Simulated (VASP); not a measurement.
# Lu (Im-3m) in VASP: a series of runs

One crystal, Lu, is run at these levels: PBE; tasks: relaxation of cell and atoms.

Program: VASP 6.6.1. These are calculated values, not measurements. Logs are shortened: lines on timing, memory, paths and dates and some standing lists are left out, and cuts for length are marked.

## Step 1: The crystal as given

Symmetry: Im-3m, No. 229, cubic system. Conventional cell: a = 3.908 Å, b = 3.908 Å, c = 3.908 Å, α = 90.00°, β = 90.00°, γ = 90.00°. Around Lu (site symmetry m-3m) lie 8 Lu at 3.38 Å.

This isn't the form of Lu at room conditions, which is hcp.

## Step 2: Relaxation of cell and atoms, PBE

Input file INCAR:

```
PREC = Accurate
ENCUT = 600
EDIFF = 1E-7
ISMEAR = -1
SIGMA = 0.05
LREAL = F
LASPH = T
NELM = 60
ALGO = Fast
ISIF = 3
LWAVE = F
LCHARG = F
GGA = PE
IBRION = 2
NSW = 60
EDIFFG = -0.02
```

Input file KPOINTS:

```
regular mesh
0
Gamma
  10 10 10
```

Input file POSCAR:

```
Lu
1.0
   -1.9541071088      1.9541071088      1.9541071088
    1.9541071088     -1.9541071088      1.9541071088
    1.9541071088      1.9541071088     -1.9541071088
Lu
1
Direct
    0.0000000000      0.0000000000      0.0000000000
```

Potentials or basis: VASP PAW PBE potentials, release 64 (Lu).

Started as:

```console
cat potpaw_PBE.64/Lu/POTCAR > POTCAR
mpirun -np 1 vasp_std > vasp.out
```

OUTCAR:

```text
PREC = Accurate
   ENCUT = 600
   EDIFF = 1E-7
   ISMEAR = -1
   LREAL = F
   LASPH = T
   NELM = 60
   ISIF = 3
   GGA = PE
   IBRION = 2
   NSW = 60
   EDIFFG = -0.02

 ion  position               nearest neighbor table
   1  0.000  0.000  0.000-

  LATTYP: Found a body centered cubic cell.
 ALAT       =     3.9082142176

  Lattice vectors:

 A1 = (  -1.9541071088,   1.9541071088,   1.9541071088)
 A2 = (   1.9541071088,  -1.9541071088,   1.9541071088)
 A3 = (   1.9541071088,   1.9541071088,  -1.9541071088)

Analysis of symmetry for initial positions (statically):
=====================================================================
 Subroutine PRICEL returns:
 Original cell was already a primitive cell.

 Routine SETGRP: Setting up the symmetry group for a
 body centered cubic supercell.

 Subroutine GETGRP returns: Found 48 space group operations
 (whereof 48 operations were pure point group operations)
 out of a pool of 48 trial point group operations.

The static configuration has the point symmetry O_h .

Analysis of symmetry for dynamics (positions and initial velocities):
=====================================================================
 Subroutine PRICEL returns:
 Original cell was already a primitive cell.

 Routine SETGRP: Setting up the symmetry group for a
 body centered cubic supercell.

 Subroutine GETGRP returns: Found 48 space group operations
 (whereof 48 operations were pure point group operations)
 out of a pool of 48 trial point group operations.

The dynamic configuration has the point symmetry O_h .

 Subroutine INISYM returns: Found 48 space group operations
 (whereof 48 operations are pure point group operations),
 and found     1 'primitive' translations

----------------------------------------------------------------------------------------

                                     Primitive cell

  volume of cell :      29.8473

  direct lattice vectors                    reciprocal lattice vectors
    -1.954107109  1.954107109  1.954107109     0.000000000  0.255871338  0.255871338
     1.954107109 -1.954107109  1.954107109     0.255871338  0.000000000  0.255871338
     1.954107109  1.954107109 -1.954107109     0.255871338  0.255871338  0.000000000

  length of vectors
     3.384612796  3.384612796  3.384612796     0.361856716  0.361856716  0.361856716

  position of ions in fractional coordinates (direct lattice)
     0.000000000  0.000000000  0.000000000

  ion indices of the primitive-cell ions
   primitive index   ion index
                 1           1

----------------------------------------------------------------------------------------

 KPOINTS: regular mesh

Automatic generation of k-mesh.
 Grid dimensions read from file:
 generate k-points for:   10   10   10

 Generating k-lattice:

  Cartesian coordinates                     Fractional coordinates (reciprocal lattice)
     0.000000000  0.025587134  0.025587134     0.100000000  0.000000000  0.000000000
     0.025587134  0.000000000  0.025587134     0.000000000  0.100000000  0.000000000
     0.025587134  0.025587134  0.000000000     0.000000000  0.000000000  0.100000000

  Length of vectors
     0.036185672  0.036185672  0.036185672

  Shift w.r.t. Gamma in fractional coordinates (k-lattice)
     0.000000000  0.000000000  0.000000000

 Subroutine IBZKPT returns following result:
 ===========================================

 Found     47 irreducible k-points:

 Following reciprocal coordinates:
            Coordinates               Weight
  0.000000  0.000000  0.000000      1.000000
  0.100000  0.000000  0.000000     12.000000
  0.200000  0.000000  0.000000     12.000000
  0.300000  0.000000  0.000000     12.000000
  0.400000  0.000000  0.000000     12.000000
  0.500000  0.000000  0.000000      6.000000
[... 16 lines left out ...]
  0.300000  0.300000  0.100000      8.000000
 -0.300000  0.300000  0.100000     24.000000
 [... further k-points ...]
   k-points           NKPTS =     47   k-points in BZ     NKDIM =     47   number of bands    NBANDS=     16
   number of dos      NEDOS =    301   number of ions     NIONS =      1
   total plane-waves  NPLWV =  21952
   dimension x,y,z NGX =    28 NGY =   28 NGZ =   28
   dimension x,y,z NGXF=    56 NGYF=   56 NGZF=   56
   ions per type =               1
   NGX,Y,Z   is equivalent  to a cutoff of  13.75, 13.75, 13.75 a.u.
   NGXF,Y,Z  is equivalent  to a cutoff of  27.51, 27.51, 27.51 a.u.
 SYSTEM =  unknown system
   PREC   = accura    normal or accurate (medium, high low for compatibility)
   ISTART =      0    job   : 0-new  1-cont  2-samecut
   ICHARG =      2    charge: 1-file 2-atom 10-const
   ISPIN  =      1    spin polarized calculation?
   LNONCOLLINEAR =      F non collinear calculations
   LSORBIT =      F    spin-orbit coupling
   LASPH  =      T    aspherical Exc in radial PAW
   ENCUT  =  600.0 eV  44.10 Ry    6.64 a.u.   6.76  6.76  6.76*2*pi/ulx,y,z
   NELM   =     60;   NELMIN=  2; NELMDL= -5     # of ELM steps
   EDIFF  = 0.1E-06   stopping-criterion for ELM
   LREAL  =      F    real-space projection
   EDIFFG = -.2E-01   stopping-criterion for IOM
   NSW    =     60    number of steps for IOM
   IBRION =      2    ionic relax: 0-MD 1-quasi-New 2-CG
   NFREE  =      1    steps in history (QN), initial steepest desc. (CG)
   ISIF   =      3    stress and relaxation
   ISYM   =      2    0-nonsym 1-usesym 2-fastsym
   POTIM  = 0.5000    time-step for ionic-motion
   TEBEG  =    0.0;   TEEND  =   0.0 temperature during run
   PSTRESS=    0.0 pullay stress
   NELECT =      25.0000    total number of electrons
   NUPDOWN=      -1.0000    fix difference up-down
   EMIN   =  10.00;   EMAX   =-10.00  energy-range for DOS
   EFERMI =   0.00;   METHOD = LEGACY
   ISMEAR =    -1;   SIGMA  =   0.05  broadening in eV -4-tet -1-fermi 0-gaus
   EFERMI_NEDOS =   21; number of points for ismear=-14 and -15
   IALGO  =     68    algorithm
   IMIX   =      4    mixing-type and parameters
     AMIX     =   0.40;   BMIX     =  1.00
     AMIX_MAG =   1.60;   BMIX_MAG =  1.00
  volume/ion in A,a.u.               =      29.85       201.42
  Fermi-wavevector in a.u.,A,eV,Ry     =   1.543191  2.916209 32.401456  2.381440
  Thomas-Fermi vector in A             =   2.648889
   LORBIT       =      0    0 simple, 1 ext, 2 COOP (PROOUT), +10 PAW based schemes
   GGA     = PE    functional components
   LHFCALC =     F    Hartree Fock is set to
   AEXX    =    0.0000 exact exchange contribution
   IVDW    =     0    specifies the selected vdW correction
   LEPSILON=     F    determine dielectric tensor
   LRPA    =     F    only Hartree local field effects (RPA)
 conjugate gradient relaxation of ions
 non-spin polarized calculation
 RMM-DIIS sequential band-by-band and
  energy-cutoff  :      600.00
  volume of cell :       29.85
 maximum number of plane-waves:      1007
   NGX = 13   NGY = 13   NGZ = 13

--------------------------------------- Ionic step        1  -------------------------------------------

 number of electron      24.9999996 magnetization

 Free energy of the ion-electron system (eV)
  ---------------------------------------------------
  ext. energy  EPLUGINS =         0.00000000
  ---------------------------------------------------
  free energy    TOTEN  =        -4.38896406 eV

  energy without entropy =       -4.36988684  energy(sigma->0) =       -4.37942545

------------------------ aborting loop because EDIFF is reached ----------------------------------------

  FORCE on cell =-STRESS in cart. coord.  units (eV):
  Direction    XX          YY          ZZ          XY          YZ          ZX
  --------------------------------------------------------------------------------------
  -------------------------------------------------------------------------------------
  Total       -0.0496595     -0.0496595     -0.0496595     -0.0000000      0.0000000      0.0000000
  in kB       -2.6656799     -2.6656799     -2.6656799     -0.0000000      0.0000000      0.0000000
  external PRESSURE =      -2.6656799 kB  Pullay stress =       0.0000000 kB
[... 86 lines left out ...]
  FREE ENERGIE OF THE ION-ELECTRON SYSTEM (eV)
  ---------------------------------------------------
  free  energy   TOTEN  =        -4.3867070016 eV

  energy  without entropy=       -4.3682801536  energy(sigma->0) =       -4.37749358

[... ionic steps 4 to 8 ...]

--------------------------------------- Ionic step        9  -------------------------------------------

 number of electron      24.9999994 magnetization

------------------------ aborting loop because EDIFF is reached ----------------------------------------

  FORCE on cell =-STRESS in cart. coord.  units (eV):
  Direction    XX          YY          ZZ          XY          YZ          ZX
  --------------------------------------------------------------------------------------
  -------------------------------------------------------------------------------------
  Total        0.0238751      0.0238751      0.0238751     -0.0000000     -0.0000000     -0.0000000
  in kB        1.2910700      1.2910700      1.2910700     -0.0000000     -0.0000000     -0.0000000
  external PRESSURE =       1.2910700 kB  Pullay stress =       0.0000000 kB
[... 55 lines left out ...]
  energy  without entropy=       -4.3700757869  energy(sigma->0) =       -4.37956736

--------------------------------------- Ionic step       11  -------------------------------------------

 number of electron      25.0000000 magnetization

 Free energy of the ion-electron system (eV)
  ---------------------------------------------------
  ext. energy  EPLUGINS =         0.00000000
  ---------------------------------------------------
  free energy    TOTEN  =        -4.38853706 eV

  energy without entropy =       -4.36930041  energy(sigma->0) =       -4.37891874

 E-fermi :   2.2466     XC(G=0): -10.5264

 val. band max:        2.2070883781   @ k =   0.3000   0.2000  -0.0000
 cond. band min:       2.2491628999   @ k =   0.2000   0.2000   0.1000
 fundamental gap:      0.0420745219
 Fermi energy:         2.2465793593

 k-point     1 :       0.0000    0.0000    0.0000
  band No.  band energies     occupation
      1     -54.2246      2.00000
      2     -24.6597      2.00000
      3     -24.6597      2.00000
      4     -24.6597      2.00000
      5      -3.8248      2.00000
      6      -2.9693      2.00000
[... 8 lines left out ...]
     15       4.3414      0.00000
     16       6.5109      0.00000
[... 420 lines left out ...]
  band No.  band energies     occupation
      1     -54.2043      2.00000
      2     -24.9498      2.00000
      3     -24.7727      2.00000
      4     -24.6939      2.00000
      5      -2.9555      2.00000
      6      -2.9335      2.00000
[... 8 lines left out ...]
     15       5.3978      0.00000
     16       6.6524      0.00000

 [... further k-points ...]

------------------------ aborting loop because EDIFF is reached ----------------------------------------

  FORCE on cell =-STRESS in cart. coord.  units (eV):
  Direction    XX          YY          ZZ          XY          YZ          ZX
  --------------------------------------------------------------------------------------
  -------------------------------------------------------------------------------------
  Total       -0.0132462     -0.0132462     -0.0132462      0.0000000      0.0000000      0.0000000
  in kB       -0.7064447     -0.7064447     -0.7064447      0.0000000      0.0000000      0.0000000
  external PRESSURE =      -0.7064447 kB  Pullay stress =       0.0000000 kB
[... 16 lines left out ...]
  FREE ENERGIE OF THE ION-ELECTRON SYSTEM (eV)
  ---------------------------------------------------
  free  energy   TOTEN  =        -4.3885370606 eV

  energy  without entropy=       -4.3693004097  energy(sigma->0) =       -4.37891874

 reached required accuracy - stopping structural energy minimisation
```

Wall time 9.1 min (1 thread of Intel Xeon Platinum 8488C (Sapphire Rapids), shared host); peak memory 0.21 GiB.

Results:

```
Free energy                            : -4.3885 eV
Relaxed volume                         : 30.04 Å³/atom
Relaxed cell                           : a = 3.392 Å, b = 3.392 Å, c = 3.392 Å, α = 109.47°, β = 109.47°, γ = 109.47°
Space group after relaxing (to 0.05 Å) : Im-3m (No. 229)
Energy gained by relaxing              : -0.4 meV/atom
Ionic steps                            : 11
Pressure after relaxing                : -0.1 GPa
Band gap on the k mesh                 : none (metal or under the smearing width)
```

Step by step:
| step | energy change (eV) | largest force (eV/Å) | pressure (GPa) | volume (Å³) |
| --- | --- | --- | --- | --- |
| 1 | 0.0000 | 0.0000 | -0.27 | 29.85 |
| 2 | -0.0001 | 0.0000 | -0.66 | 29.63 |
| 3 | 0.0023 | 0.0000 | 1.11 | 29.00 |
| 4 | 0.0003 | 0.0000 | 1.04 | 29.39 |
| 5 | 0.0000 | 0.0000 | 0.36 | 29.54 |
| 6 | 0.0000 | 0.0000 | 0.23 | 29.57 |
| 7 | -0.0001 | 0.0000 | 0.19 | 29.61 |
| 8 | -0.0001 | 0.0000 | 0.35 | 29.62 |
| 9 | -0.0001 | 0.0000 | 0.13 | 29.63 |
| 10 | -0.0001 | 0.0000 | 0.22 | 29.73 |
| 11 | 0.0004 | 0.0000 | -0.07 | 30.04 |

Final structure:
```
Lu
1.0
    -1.95834    1.95834    1.95834
     1.95834   -1.95834    1.95834
     1.95834    1.95834   -1.95834
Lu
1
Direct
  0.00000 0.00000 0.00000
```

Levels at points of the mesh, in eV from the Fermi level:
| k point | band 9 | band 10 | band 11 | band 12 | band 13 | band 14 | band 15 | band 16 |
| --- | --- | --- | --- | --- | --- | --- | --- | --- |
| (0.00, 0.00, 0.00) | -5.13 | -5.13 | -5.13 | -5.11 | 2.09 | 2.09 | 2.09 | 4.26 |
| (0.50, 0.00, 0.00) | -5.14 | -5.13 | -5.12 | -2.49 | 0.40 | 0.40 | 4.04 | 4.98 |
| (0.50, 0.50, 0.50) | -5.13 | -5.13 | -5.13 | -1.44 | -1.44 | 5.53 | 5.53 | 5.53 |

The run has no spin-orbit coupling, so splittings on Lu are missing.

(Continued in part 2 of 2.)
